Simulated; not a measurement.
EuZn2P2

**What was measured.** “Carrier-induced transition from antiferromagnetic insulator to ferromagnetic metal in the layered phosphide EuZn2P2”, 2024, arxiv:2406.05819 reports, for a powder of EuZn2P2 at 300 K: lattice constant a 4.08685 ± 0.00002 Å; lattice constant c 7.00784 ± 0.00005 Å.

Method: PBE+U (U_eff = 6 eV on Eu 4f), scalar-relativistic; collinear spin; PAW, 420 eV, 8×8×4 k-mesh, Gaussian smearing of 0.05 eV; PAW files: the program's generated set soft_2.

Space group P-3m1 (No. 164). a = 4.096 Å, b = 4.096 Å, c = 7.008 Å, α = 90.00°, β = 90.00°, γ = 120.00°
| atom | site | symmetry | x | y | z |
| --- | --- | --- | --- | --- | --- |
| Eu | 1a | -3m. | 0.0000 | 0.0000 | 0.0000 |
| P | 2d | 3m. | 0.6667 | 0.3333 | 0.7294 |
| Zn | 2d | 3m. | 0.6667 | 0.3333 | 0.3678 |

The chain of runs began from a structure of the Materials Project database, expanded in volume; all values here are this work's own. Such entries can be computed or ordered models and not known phases.

Magnetic state: ferromagnetic, site spin moments Eu 6.87 μB.

The cell above was scaled in volume, and shape and atoms were relaxed at each volume within its symmetry. Energies are counted from the cell above.

| V (Å³/atom) | ΔE (meV/atom) | P from the stress (GPa) |
| --- | --- | --- |
| 19.244 | 13.61 | 4.11 |
| 19.550 | 6.99 | 2.86 |
| 19.957 | 1.66 | 1.35 |
| 20.364 | 0.00 | -0.02 |
| 20.771 | 1.62 | -1.24 |
| 21.179 | 6.20 | -2.34 |
| 21.790 | 17.96 | -3.79 |
| 22.401 | 34.84 | -5.03 |

Question: Do the energies and the pressures agree? Compare −ΔE/ΔV between neighbouring points (1 meV/Å³ = 0.1602 GPa) with the mean of their pressures.

Answer: 
```tsv
interval (Å³/atom)	−ΔE/ΔV (GPa)	mean P (GPa)
19.24 to 19.55	3.5	3.5
19.55 to 19.96	2.1	2.1
19.96 to 20.36	0.7	0.7
20.36 to 20.77	-0.6	-0.6
20.77 to 21.18	-1.8	-1.8
21.18 to 21.79	-3.1	-3.1
21.79 to 22.40	-4.4	-4.4
```
They differ by 0.02 GPa at most.

Question: What do the two routes give for V0, B0 and B0′?

Answer: A third-order Birch–Murnaghan fit of the energies: V0 = 20.36 Å³/atom, B0 = 65 GPa, B0′ = 4.3. A polynomial of P in ln V, with B = −dP/d ln V at P = 0: V0 = 20.36 Å³/atom, B0 = 65 GPa, B0′ = 4.3.

B0·V0 = 64.6 GPa × 20.36 Å³ = 8.21 eV/atom sets the scale: near the minimum ΔE ≈ ½ B0 V0 x², with x = V/V0 − 1, and a pressure of 0.6 GPa squeezes the volume by about 1 %. At the ends of the curve: x = −5.5 % predicts 12.3 meV/atom and the run gives 13.6; x = +10.0 % predicts 41.3 meV/atom and the run gives 34.8. The curve is steeper than the parabola on the compressed side and flatter on the expanded side: the bulk modulus rises with pressure.

**Against experiment.** A measured lattice constant a of EuZn2P2 is 4.08685 Å (300 K; powder; “Carrier-induced transition from antiferromagnetic insulator to ferromagnetic metal in the layered phosphide EuZn2P2”, 2024, arxiv:2406.05819); the calculated 4.096 Å misses it by +0.2 %. 2 values of this kind are on record (4.08497 to 4.08685 Å); this one was drawn at random, those with a stated uncertainty first. Measured lattice constant c of EuZn2P2: 7.00784 Å (300 K; powder; “Carrier-induced transition from antiferromagnetic insulator to ferromagnetic metal in the layered phosphide EuZn2P2”, 2024, arxiv:2406.05819). This calculation gives 7.008 Å (0.0 %). 2 values of this kind are on record (7.0019 to 7.00784 Å); this one was drawn at random, those with a stated uncertainty first. The calculation is for a static lattice, without zero-point motion or thermal expansion.

No spin–orbit coupling, a notable omission for heavy elements. Site moments are of spin, integrated over atomic spheres. No antiparallel order was tried.

Time and hardware: 8 of the runs behind this (inputs of 5 atoms) took 15 to 29 s of wall time each (median 16 s), on 4 threads of Arm Neoverse V2. Launch command: `dft run input.yaml --threads 4 --pin off --max-ram 7168MiB --backend cpu --events-out ev --progress --plain --runs-dir out`. The hosts were shared with other jobs. The program was a development build.
